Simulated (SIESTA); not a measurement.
Crystal: NbTe2.

```
CELL_PARAMETERS angstrom
7.36821 -1.82100 0.00000
7.36821 1.82100 0.00000
-3.27000 0.00000 8.78622
ATOMIC_POSITIONS crystal
Te 0.64970 0.64970 0.00960
Te 0.35030 0.35030 0.99040
Te 0.99610 0.99610 0.69020
Te 0.00390 0.00390 0.30980
Te 0.29700 0.29700 0.37920
Te 0.70300 0.70300 0.62080
Nb 0.00000 0.00000 0.00000
Nb 0.63970 0.63970 0.29120
Nb 0.36030 0.36030 0.70880
```

- Program: SIESTA 5.4.2
- Task: single point
- Functional: PBEsol
- Potentials or basis: PseudoDojo 0.4 standard (PBEsol files)
- Basis: DZP (energy shift 0.003 Ry; two zetas on semicore shells)
- Grid cutoff: 800 Ry
- Energy shift: 0.003 Ry
- k mesh: 8 × 8 × 3
- Occupations: fermi-dirac, width 0.05 eV
- Spin: no spin polarisation

On this cell: pressure -0.6 GPa; largest force 0.293 eV/Å; band gap on the k mesh none (metal or under the smearing width).

The same run follows on a disturbed copy (atoms moved at random, drawn with an rms of 0.05 Å):

```
Te Nb
1.0
     7.36821   -1.82100    0.00000
     7.36821    1.82100    0.00000
    -3.27000    0.00000    8.78622
Te Nb
6 3
Direct
  0.64474 0.64966 0.00668
  0.34720 0.35752 0.98716
  0.99090 0.99986 0.68646
  0.01200 0.99206 0.30461
  0.30405 0.28776 0.37813
  0.71938 0.68725 0.61625
  0.98798 0.00636 0.99485
  0.64834 0.63254 0.29278
  0.35580 0.36445 0.70976
```

**Question.** What does the disturbed cell give?

**Answer.** The energy (extrapolated to zero smearing) moves by +8.5 meV/atom; pressure 0.2 GPa; largest force 0.893 eV/Å; band gap on the k mesh none (metal or under the smearing width).

Forces in eV/Å, atoms in the order of the input:
```
Te   0.053  0.043  0.242
Te  -0.787  0.000  0.421
Te  -0.063 -0.056  0.031
Te   0.034  0.102  0.125
Te   0.318  0.025  0.020
Te  -0.295  0.279  0.299
Nb   0.524 -0.196  0.087
Nb  -0.369 -0.002 -0.807
Nb   0.586 -0.194 -0.419
```

Stress tensor (GPa, compression positive):
```
 0.69 -0.41 -0.21
-0.41 -0.22 -0.04
-0.21 -0.04  0.24
```

Caveats: the basis of atomic orbitals isn't converged, which shifts pressures, moduli and gaps.

Timing: two timed runs behind this (PBEsol single point; inputs of 9 atoms) took 14 min of wall time each, on one thread of Arm Neoverse V1. Launch command of the longer: `siesta NbTe2.fdf > NbTe2.out 2>&1`. The hosts were shared with other jobs.
